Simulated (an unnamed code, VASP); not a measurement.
## One calculation of BAs, two programs

The input INCAR:

```
PREC     = Accurate       # precision mode
ENCUT    = 600            # plane-wave cutoff, eV
EDIFF    = 1E-6           # SCF threshold, eV
ISMEAR   = -1             # smearing method
SIGMA    = 0.05           # smearing width, eV
LREAL    = False          # projectors in reciprocal space
LASPH    = True           # aspherical terms in the spheres
NELM     = 100            # most SCF steps
ALGO     = Normal         # electronic algorithm
ISIF     = 3              # what is computed and relaxed
LWAVE    = False          # write WAVECAR
LCHARG   = False          # write CHGCAR
GGA      = RE             # functional
IVDW     = 13             # dispersion correction
IBRION   = 2              # ionic algorithm
NSW      = 80             # ionic steps
EDIFFG   = -0.005         # ionic threshold
```

Contents of KPOINTS:

```
Automatic mesh
0
Gamma
  10 10 10
```

Contents of POSCAR:

```
BAs
1.0
    0.0000000000      2.3885000000      2.3885000000
    2.3885000000      0.0000000000      2.3885000000
    2.3885000000      2.3885000000      0.0000000000
As B
1 1
Direct
    0.7500000000      0.7500000000      0.7500000000
    0.0000000000      0.0000000000      0.0000000000
```

input.yaml

```yaml
crystal:
  lattice:
    - [0.0, 2.3885, 2.3885]
    - [2.3885, 0.0, 2.3885]
    - [2.3885, 2.3885, 0.0]
  atoms:
    - { symbol: As, position: [0.75, 0.75, 0.75] }
    - { symbol: B, position: [0.0, 0.0, 0.0] }
kpoints:
  mp_grid: { grid: [10, 10, 10] }
scf:
  occupations: { method: fermi_dirac, width: 0.05 }
hamiltonian:
  xc: revpbe
  dispersion: d4
  pseudopotentials: { kind: all_electron, lapw: { basis_error: 0.001 } }
output:
  forces: true
  stress: true
relax:
  f_tol: 0.005
  max_steps: 60
  cell: {}
```

Alike in both runs: task relaxation of cell and atoms; functional revPBE; dispersion D4; k mesh 10 × 10 × 10; occupations fermi-dirac, width 0.05 eV; no spin polarisation.

|  | VASP | unnamed code |
| --- | --- | --- |
| version | VASP 6.6.1 | unnamed code |
| potentials or method | VASP PAW PBE potentials, release 64 (As, B) | all-electron LAPW, scalar-relativistic |
| plane-wave cutoff (eV) | 600 | see its input |

```csv
,VASP,unnamed code,unnamed code less VASP
relaxed volume (Å³/atom),13.28,13.21,-0.066
relaxed cell length with the largest relative difference (Å),3.349,3.343,-0.0056
energy change over the relaxation (meV/atom),-4,-6,-1.6
```

The unnamed code ran all-electron here, so the differences hold the error of VASP's frozen core and of both bases.

Caveats: the PAW data sets were made with another functional, which shifts forces and pressure a little (VASP). A k mesh can miss the band edges. revPBE gaps usually lie below the measured ones, often by a third to a half.

Run times:

- unnamed code: 35 s of wall time on 1 thread of an Arm Neoverse V1, started by `dft run input.yaml --threads 1 --pin off --max-ram 3072MiB --backend cpu --events-out ev --progress --plain --runs-dir out`.

Each time is that of a single run on a shared host, so it is rough. The unnamed code's time covers its whole relaxation, of 5 steps. The unnamed code was a development build. These times show the scale of the cost.
